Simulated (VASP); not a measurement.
Runs of VASP 6.6.1 on TiOs. Symmetry: Pm-3m, No. 221, cubic system. Conventional cell: a = 3.080 Å, b = 3.080 Å, c = 3.080 Å, α = 90.00°, β = 90.00°, γ = 90.00°. Ti (site symmetry m-3m) is surrounded by 8 Os at 2.67 Å. Os (site symmetry m-3m) has 8 Ti at 2.67 Å as nearest neighbours. 

```csv
task,cell,k mesh,cutoff (eV),smearing,gap on the mesh (eV),pressure (GPa)
relaxation of cell and atoms,relaxed,14 × 14 × 14,600,gaussian 0.1 eV,none,0.0
single point,"Pm-3m, 14.35 Å³/atom",14 × 14 × 14,520,gaussian 0.15 eV,none,-0.1
single point,"Pm-3m, 14.35 Å³/atom",14 × 14 × 14,520,gaussian 0.1 eV,none,0.0
single point,"Pm-3m, 14.35 Å³/atom",16 × 16 × 16,520,gaussian 0.15 eV,none,(a)
```

Alike in all rows: level PBEsol; potentials or basis VASP PAW PBE potentials, release 64 (Ti_sv, Os); no spin polarisation.

**Question.** Estimate the missing entries.

**Answer.** (a) -0.2.

Caveats: the PAW data sets were made with another functional, which shifts forces and pressure a little.

A k mesh can miss the band edges, and the runs leave out spin-orbit coupling on Os.

A gap of «none» marks a metal or a gap under the smearing width.

Wall times with 2 atoms in the input: PBEsol single point (3 runs), 37 to 88 s each; PBEsol cell relaxation, 6.2 min. They ran on one MPI rank of Intel Xeon Platinum 8375C (Ice Lake). Launch command: `mpirun -np 1 vasp_std > vasp.out`. Each time covers all that its run computed. The hosts were shared with other jobs, which can slow a run.
